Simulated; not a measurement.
**A family in space group Pm-3m**

Computed with DFT, PBE, all-electron LAPW, scalar-relativistic.

All cells have space group Pm-3m and are held fixed (conventional cell and sites). Prototypes and MP cells are computed structures that needn't be known or stable phases of these compounds. Gaps are the smallest over the k mesh and a high-symmetry path; Bader charges come from PAW runs of the same cells. Semilocal functionals give too small gaps and can close them; gaps under 0.4 eV may also close off the mesh. Rows with a moment start ferromagnetic; other orders may lie lower, and can open a gap.

No spin–orbit coupling, which matters for the heavy atoms here.

Semilocal functionals without a Hubbard term describe localised f shells poorly; where the shell is localised, the real material differs.

ScGa3: a = 4.09 Å, b = 4.09 Å, c = 4.09 Å; Sc 1a (0.000 0.000 0.000), Ga 3c (0.000 0.500 0.500); 10×10×10 mesh, smearing 0.05 eV, COD 1523115, reported
TiZn3: a = 3.93 Å, b = 3.93 Å, c = 3.93 Å; Ti 1a (0.000 0.000 0.000), Zn 3c (0.000 0.500 0.500); 8×8×8 mesh, smearing 0.03 eV, COD 1527931, reported
HfRh3: a = 3.91 Å, b = 3.91 Å, c = 3.91 Å; Hf 1a (0.000 0.000 0.000), Rh 3c (0.000 0.500 0.500); 9×9×9 mesh, smearing 0.05 eV, COD 1537856, reported
Cu3Pt: a = 3.71 Å, b = 3.71 Å, c = 3.71 Å; Cu 3c (0.000 0.500 0.500), Pt 1a (0.000 0.000 0.000); 11×11×11 mesh, smearing 0.05 eV, COD 5910117, reported, may be off
AgPt3: a = 4.01 Å, b = 4.01 Å, c = 4.01 Å; Ag 1a (0.000 0.000 0.000), Pt 3c (0.000 0.500 0.500); 10×10×10 mesh, smearing 0.05 eV, MP-relaxed cell mp-30353
GdPd3: a = 4.08 Å, b = 4.08 Å, c = 4.08 Å; Gd 1a (0.000 0.000 0.000), Pd 3c (0.000 0.500 0.500); 10×10×10 mesh, smearing 0.08 eV, COD 1522422, reported

```csv
compound,P (GPa),gap (eV),cell moment (μB),Bader charges (e)
TiZn3,-0.8,none,unpolarised run,"Ti +1.14, Zn -0.38"
HfRh3,6.2,none,unpolarised run,"Hf +1.68, Rh -0.56"
Cu3Pt,2.5,none,unpolarised run,"Cu +0.21, Pt -0.62"
AgPt3,-1.1,none,unpolarised run,"Ag +0.31, Pt -0.10"
GdPd3,6.8,none,7.1,"Gd +1.46, Pd -0.49"
```

Question: Predict the row of ScGa3 (no spin polarisation).

Answer: P (GPa): 1.4, gap (eV): none, Bader charges (e): Sc +1.31, Ga -0.44.

Time and hardware: 12 timed runs behind this (inputs of 4 atoms) took 22 s to 8 min of wall time each (median 53 s), on one thread (processor not recorded). The program was a development build.
